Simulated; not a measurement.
Input, command and steps of a relaxation.

```yaml
crystal:
  lattice:
    - [-2.3351754965, 2.3351754965, 7.2312091006]
    - [2.3351754965, -2.3351754965, 7.2312091006]
    - [2.3351754965, 2.3351754965, -7.2312091006]
  atoms:
    - { symbol: Ba, position: [0.0, 0.0, 0.0] }
    - { symbol: Ba, position: [0.75, 0.25, 0.5] }
    - { symbol: Ge, position: [0.4161961955, 0.4161961955, 0.0] }
    - { symbol: Ge, position: [0.1661961955, 0.6661961955, 0.5] }
    - { symbol: Ge, position: [0.3338038045, 0.8338038045, 0.5] }
    - { symbol: Ge, position: [0.5838038045, 0.5838038045, 0.0] }
basis:
  ecutwfc: 420
kpoints:
  mp_grid: { grid: [10, 10, 10] }
hamiltonian:
  xc: pbesol
scf:
  occupations: { method: gaussian, width: 0.1 }
output:
  forces: true
  stress: true
  eigenvalues: true
relax:
  adjacent_minimum: "off"
  f_tol: 0.01
  max_steps: 30
  cell: { stress_tol: 0.1, fix: [volume] }
```

```bash
dft run input.yaml --threads 1 --pin off --max-ram 2560MiB --backend cpu --events-out ev --progress --plain --runs-dir out
```

Method: DFT PBEsol, scalar-relativistic, plane waves, PAW.

The volume is held at 0.97 times that of the relaxed cell.

Of 4 frames 3 are shown, positions in Å and forces in eV/Å; the SCF threshold varies from step to step. Steps run on the plane waves of an earlier cell, with a Pulay correction in the pressure. The basis is chosen afresh for the last frame, the zero of the energies, and at times for earlier ones too; energy and pressure step there, also at an unchanged geometry.

```xyz
6
Lattice="-2.3352 2.3352 7.2312 2.3352 -2.3352 7.2312 2.3352 2.3352 -7.2312" Properties=species:S:1:pos:R:3:forces:R:3 pbc="T T T" step=1 free_energy_over_end_meV_per_atom=0.13 pressure_GPa=1.51
Ba    0.0000    0.0000    0.0000    0.0000    0.0000    0.0000
Ba    0.0000    2.3352    3.6156    0.0000    0.0000    0.0000
Ge    0.0000    0.0000    6.0192    0.0000    0.0000   -0.0568
Ge    2.3352    0.0000    2.4036    0.0000    0.0000   -0.0568
Ge    2.3352    0.0000    4.8276    0.0000    0.0000    0.0568
Ge    0.0000    0.0000    8.4432    0.0000    0.0000    0.0568
6
Lattice="-2.3327 2.3327 7.2467 2.3327 -2.3327 7.2467 2.3327 2.3327 -7.2467" Properties=species:S:1:pos:R:3:forces:R:3 pbc="T T T" step=2 free_energy_over_end_meV_per_atom=0.01 pressure_GPa=1.48
Ba    0.0000    0.0000    0.0000    0.0000    0.0000    0.0000
Ba    0.0000    2.3327    3.6234    0.0000    0.0000    0.0000
Ge    0.0000    0.0000    6.0314    0.0000    0.0000   -0.0224
Ge    2.3327    0.0000    2.4080    0.0000    0.0000   -0.0224
Ge    2.3327    0.0000    4.8387    0.0000    0.0000    0.0224
Ge    0.0000    0.0000    8.4621    0.0000    0.0000    0.0224
6
Lattice="-2.3322 2.3322 7.2495 2.3322 -2.3322 7.2495 2.3322 2.3322 -7.2495" Properties=species:S:1:pos:R:3:forces:R:3 pbc="T T T" step=4 free_energy_over_end_meV_per_atom=0.00 pressure_GPa=1.46
Ba    0.0000    0.0000    0.0000    0.0000    0.0000    0.0000
Ba    0.0000    2.3322    3.6247    0.0000    0.0000    0.0000
Ge    0.0000    0.0000    6.0324    0.0000    0.0000    0.0004
Ge    2.3322    0.0000    2.4076    0.0000    0.0000    0.0004
Ge    2.3322    0.0000    4.8418    0.0000    0.0000   -0.0004
Ge    0.0000    0.0000    8.4666    0.0000    0.0000   -0.0004
```

The run took 2.7 min on 1 thread of Arm Neoverse V2, on a shared host, peak memory 0.76 GiB.